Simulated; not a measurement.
LaNiC2:

```
CELL_PARAMETERS angstrom
3.99680 0.00000 0.00000
0.00000 2.26940 3.05973
0.00000 -2.26940 3.05973
ATOMIC_POSITIONS crystal
La 0.00000 0.00054 0.00054
Ni 0.50000 0.61158 0.61158
C 0.50000 0.15180 0.45108
C 0.50000 0.45108 0.15180
```

The cell is a database's computed one.

| Property | Result |
| --- | --- |
| Program | unnamed code |
| Task | single point |
| Functional | PBEsol |
| Potentials or basis | built-in PAW |
| Cutoff | 420 eV (not typed: the program's choice for these potentials) |
| k mesh | 7 × 7 × 7 |
| Occupations | fermi-dirac, width 0.05 eV |
| Spin | collinear spin, ferromagnetic start |
| Starting moments | [0.0, 1.0, 0.0, 0.0] μB |

On this cell: pressure -3.7 GPa; largest force 0.235 eV/Å; net moment 0.00 μB per cell; band gap on the k mesh none (metal or under the smearing width).

The same run follows on a disturbed copy (atoms moved at random, drawn with an rms of 0.05 Å):

```
CELL_PARAMETERS angstrom
3.99680 0.00000 0.00000
0.00000 2.26940 3.05973
0.00000 -2.26940 3.05973
ATOMIC_POSITIONS crystal
La 0.00485 0.01022 0.00301
Ni 0.49652 0.59918 0.61966
C 0.49158 0.15460 0.43282
C 0.50063 0.45183 0.14727
```

Problem. What changes?

Solution. The energy (extrapolated to zero smearing) moves by +24.2 meV/atom; pressure -1.4 GPa; largest force 2.368 eV/Å; net moment 0.00 μB per cell; band gap on the k mesh none (metal or under the smearing width).

Forces on the atoms (eV/Å):
```
La  -0.201 -0.032 -0.439
Ni   0.082  1.047  0.112
C    0.109 -2.346  0.296
C    0.010  1.331  0.030
```

Stress tensor (GPa, compression positive):
```
-2.80  0.21  0.43
 0.21  2.97 -0.43
 0.43 -0.43 -4.26
```

Caveats: the PAW data sets come from PBE, with cores solved anew for the run's functional, which leaves a small shift of forces and pressure; the starting moments weren't kept.

Of two timed runs behind this (PBEsol single point; inputs of 4 atoms), the shorter took 22 s of wall time and the longer 50 s, on 2 threads of Arm Neoverse V2. Launch command: `dft run input.yaml --threads 2 --pin off --max-ram 5632MiB --backend cpu --events-out ev --progress --plain --runs-dir out`. The hosts were shared, so the times are rough. The program was a development build.
